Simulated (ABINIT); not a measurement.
The system is PdPt.

```
CELL_PARAMETERS angstrom
1.38340 0.79871 4.56037
-1.38340 0.79871 4.56037
0.00000 -1.59741 4.56037
ATOMIC_POSITIONS crystal
Pt 0.50000 0.50000 0.50000
Pd 0.00000 0.00000 0.00000
```

The cell comes from a database or a generator and needn't be the stable form of this composition.

```yaml
Program: ABINIT 10.8.3 (patched build)
Task: relaxation of cell and atoms
Functional: LDA
Potentials_or_basis: JTH PAW LDA v2.0
Cutoff: 599 eV
k_mesh: 9 × 9 × 9
Occupations: fermi-dirac, width 0.05 eV
Spin: no spin polarisation
```

At the start: pressure -11.4 GPa; volume 15.12 Å³/atom.

Task: How do energy, volume and symmetry change on relaxing?

Result: Over 7 steps the energy falls by 26.6 meV/atom and the volume is 14.41 Å³/atom (-4.7 %); space group R-3m (No. 166, to 0.05 Å).

Step by step:
```tsv
step	energy change (eV)	largest force (eV/Å)	pressure (GPa)	volume (Å³)
1	0.0000	0.0000	-11.36	30.23
2	-0.0487	0.0000	-3.34	29.19
3	-0.0528	0.0000	0.33	28.79
4	-0.0530	0.0000	0.05	28.82
5	-0.0531	0.0000	-0.14	28.83
6	-0.0531	0.0000	-0.07	28.83
7	-0.0531	0.0000	-0.01	28.82
```

Final structure:
```
Pt Pd
1.0
     1.36446    0.78777    4.46857
    -1.36446    0.78777    4.46857
     0.00000   -1.57554    4.46857
Pt Pd
1 1
Direct
  0.50000 0.50000 0.50000
  0.00000 0.00000 0.00000
```

The LDA cell relaxation behind this (2 atoms in its input) took 20 min of wall time on one thread of Intel Xeon 6975P-C (Granite Rapids). Command: `abinit run.abi > log 2>&1`. The host was shared with other jobs.
